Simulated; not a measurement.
Level of theory: DFT PBE, scalar-relativistic, plane waves, PAW. All cells share a 420 eV cutoff and Γ-centred k meshes spaced at most about 0.3 Å⁻¹ (about 0.25 or finer for metals, 2π included). Spin is collinear.

These are static total energies at zero pressure.

Two relaxed structures of MnPt:

A. (parallel moments up to 3.9 μB)

Space group Pm-3m (No. 221). a = 3.124 Å, b = 3.124 Å, c = 3.124 Å, α = 90.00°, β = 90.00°, γ = 90.00°
```csv
atom,site,symmetry,x,y,z
Mn,1a,m-3m,0.0000,0.0000,0.0000
Pt,1b,m-3m,0.5000,0.5000,0.5000
```

B. (parallel moments up to 3.9 μB)

Space group P4/mmm (No. 123). a = 2.937 Å, b = 2.937 Å, c = 3.509 Å, α = 90.00°, β = 90.00°, γ = 90.00°
```csv
atom,site,symmetry,x,y,z
Mn,1a,4/mmm,0.0000,0.0000,0.0000
Pt,1d,4/mmm,0.5000,0.5000,0.5000
```

**Question.** Which form is favoured at zero pressure, and by what margin per atom?

**Answer.** B is lower, by 27 meV/atom. A has the caesium chloride type, space group Pm-3m (No. 221), 15.2 Å³/atom and no gap on its mesh; B has the tetragonally distorted caesium chloride type, space group P4/mmm (No. 123), 15.1 Å³/atom and no gap. Counting all near atoms (those within 1.25 times the shortest distance at each site; a plus sign parts nearer from farther groups), A has Mn 8+6, Pt 8+6 and B has Mn 12, Pt 12. In A, Mn has 8 Pt at 2.71 Å and 6 Mn at 3.12 Å; around Pt lie 8 Mn at 2.71 Å and 6 Pt at 3.12 Å. In B, around Mn lie 8 Pt at 2.72 Å and 4 Mn at 2.94 Å; Pt has 8 Mn at 2.72 Å and 4 Pt at 2.94 Å. Origin: A, invented; B, reached from a cell as deposited in COD, among other starts. Shaken at random and relaxed again, B came back. Checks on A: no imaginary mode at Γ (other wave vectors untested). Checks on B: no imaginary mode at Γ (other wave vectors untested).

The k mesh leaves some 4 meV/atom of noise in the energy of each metallic cell. Spin–orbit coupling, which can matter for Pt, is left out. Another magnetic order may lie lower.
